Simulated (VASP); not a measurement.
The system is LuNiC2.

```
CELL_PARAMETERS angstrom
3.44770 0.00000 0.00000
0.00000 2.22836 2.95700
0.00000 -2.22836 2.95700
ATOMIC_POSITIONS crystal
Lu 0.00000 0.99823 0.99823
Ni 0.50000 0.38891 0.38891
C 0.50000 0.54479 0.85307
C 0.50000 0.85307 0.54479
```

The cell is a database's computed one.

| Item | Value |
| --- | --- |
| Program | VASP 6.6.1 |
| Task | single point |
| Functional | PBE |
| Potentials or basis | VASP PAW PBE potentials, release 64 (Lu, Ni, C) |
| Cutoff | 520 eV |
| k mesh | 8 × 8 × 8 |
| Occupations | fermi-dirac, width 0.05 eV |
| Spin | collinear spin, ferromagnetic start |
| Starting moments | [0.0, 1.0, 0.0, 0.0] μB |

On this cell: pressure 5.0 GPa; largest force 0.109 eV/Å; net moment 0.00 μB per cell; band gap on the k mesh none (metal or under the smearing width).

The same run follows on a disturbed copy (atoms moved at random, drawn with an rms of 0.05 Å):

```
Lu Ni C
1.0
     3.44770    0.00000    0.00000
     0.00000    2.22836    2.95700
     0.00000   -2.22836    2.95700
Lu Ni C
1 1 2
Direct
  0.99549 0.99818 0.99903
  0.49866 0.37728 0.39891
  0.50260 0.54190 0.83694
  0.49052 0.87024 0.54322
```

Question: What does the disturbed cell give?

Answer: The energy (extrapolated to zero smearing) moves by +39.1 meV/atom; pressure 5.8 GPa; largest force 2.176 eV/Å; net moment 0.00 μB per cell; band gap on the k mesh none (metal or under the smearing width).

Forces in eV/Å, atoms in the order of the input:
```
Lu   0.024 -0.126 -0.020
Ni  -0.061  2.175  0.035
C   -0.125 -0.310  1.242
C    0.162 -1.739 -1.257
```

Stress tensor (GPa, compression positive):
```
3.72 0.27 0.16
0.27 5.73 1.68
0.16 1.68 8.11
```

Caveats: spin-orbit coupling is left out, which moves the levels of the heavy elements.

Timing: of two timed runs behind this (PBE single point; inputs of 4 atoms), the shorter took 2.7 min of wall time and the longer 6.6 min, on one MPI rank of Intel Xeon 6975P-C (Granite Rapids). Launch command: `mpirun -np 1 vasp_std > vasp.out`. The hosts were shared with other jobs, which can slow a run.
